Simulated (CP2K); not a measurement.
The system is HgTe.

```
Hg Te
1.0
     4.58074    0.00000    0.00000
    -3.51900    2.93254    0.00000
    -0.53087   -1.46627    4.30713
Hg Te
1 1
Direct
  0.75000 0.25000 0.50000
  0.00000 0.00000 0.00000
```

Measurements of this composition are mostly on another form, of space group No. 216.

- Program: CP2K 2026.2
- Task: single point
- Functional: PBEsol
- Potentials or basis: POTENTIAL_UZH Hg GTH-PBE-q12, Te GTH-PBE-q6; TZVP-MOLOPT-PBE-GTH basis
- Density cutoff: 6123 eV
- k mesh: 10 × 10 × 10
- Occupations: fermi-dirac, width 0.05 eV
- Spin: no spin polarisation

On this cell: pressure -2.1 GPa; largest force under 0.003 eV/Å; band gap on the k mesh none (metal or under the smearing width).

The same run follows on a disturbed copy (atoms moved at random, drawn with an rms of 0.05 Å):

```
Hg Te
1.0
     4.58074    0.00000    0.00000
    -3.51900    2.93254    0.00000
    -0.53087   -1.46627    4.30713
Hg Te
1 1
Direct
  0.75864 0.25433 0.50430
  0.99505 0.99696 0.99825
```

Q: What changes?

A: The energy (extrapolated to zero smearing) moves by +0.5 meV/atom; pressure -2.1 GPa; largest force 0.051 eV/Å; band gap on the k mesh none (metal or under the smearing width).

Forces in eV/Å, atoms in the order of the input:
```
Hg  -0.035  0.010 -0.035
Te   0.035 -0.010  0.035
```

Stress tensor (GPa, compression positive):
```
-3.23  1.67  0.04
 1.67  0.83 -0.03
 0.04 -0.03 -3.83
```

Caveats: the potentials were made for another functional, which shifts forces and pressure; the basis of atomic orbitals isn't converged, which shifts pressures, moduli and gaps.

Timing: of two timed runs behind this (PBEsol single point; inputs of 2 atoms), the shorter took 43 s of wall time and the longer 74 s, on one thread of Arm Neoverse V2. Launch command: `OMP_NUM_THREADS=1 cp2k.psmp -i hgte_scf.inp -o hgte_scf.out`. The hosts were shared, so the times are rough.
